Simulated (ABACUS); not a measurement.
Input of an ABACUS 3.10.1 run:

File INPUT:

```
INPUT_PARAMETERS
suffix              TaC
calculation         scf
basis_type          lcao
pseudo_dir          ./
orbital_dir         ./
symmetry            1
dft_functional      pbe
ecutwfc             100
pseudo_rcut         7
nspin               1
nbands              20
ks_solver           genelpa
smearing_method     fd
smearing_sigma      0.00367493
scf_thr             1e-07
scf_nmax            100
mixing_type         broyden
mixing_beta         0.7
cal_force           1
cal_stress          1
out_mul             1
```

Contents of STRU:

```
ATOMIC_SPECIES
Ta 180.9479 Ta_ONCV_PBE-1.2.upf
C 12.0110 C_ONCV_PBE-1.2.upf

NUMERICAL_ORBITAL
Ta_confined-atom_7au_3s2p2d2f.orb
C_confined-atom_6au_2s2p1d.orb

LATTICE_CONSTANT
1.8897261246

LATTICE_VECTORS
0.0000000000 2.2230000000 2.2230000000
2.2230000000 0.0000000000 2.2230000000
2.2230000000 2.2230000000 0.0000000000

ATOMIC_POSITIONS
Direct

Ta
0.0
1
0.0000000000 0.0000000000 0.0000000000 1 1 1

C
0.0
1
0.5000000000 0.5000000000 0.5000000000 1 1 1
```

File KPT:

```
K_POINTS
0
Gamma
4 4 4 0 0 0
```

Potentials or basis: SG15 ONCV 1.2 PBE, DZP LCAO (the cutoffs set its grid).

Command:

```bash
$ OMP_NUM_THREADS=1 mpirun -np 8 abacus > log
```

(1) Estimate the Mulliken charges.

(2) What does it give for the pressure?

Results:

(1) Ta +0.73; C -0.73 e.

(2) 9.6 GPa.

Caveat: the k mesh is coarse (spacing up to 0.61 Å⁻¹), so the values aren't converged; the atomic orbitals were generated for these runs and aren't a published set; the basis of atomic orbitals isn't converged, which shifts pressures, moduli and gaps.

Time and hardware: the PBE single point behind this (2 atoms in its input) took 5.3 s of wall time on 8 MPI ranks of Intel Xeon 6975P-C (Granite Rapids). The host was shared with other jobs, which can slow a run.
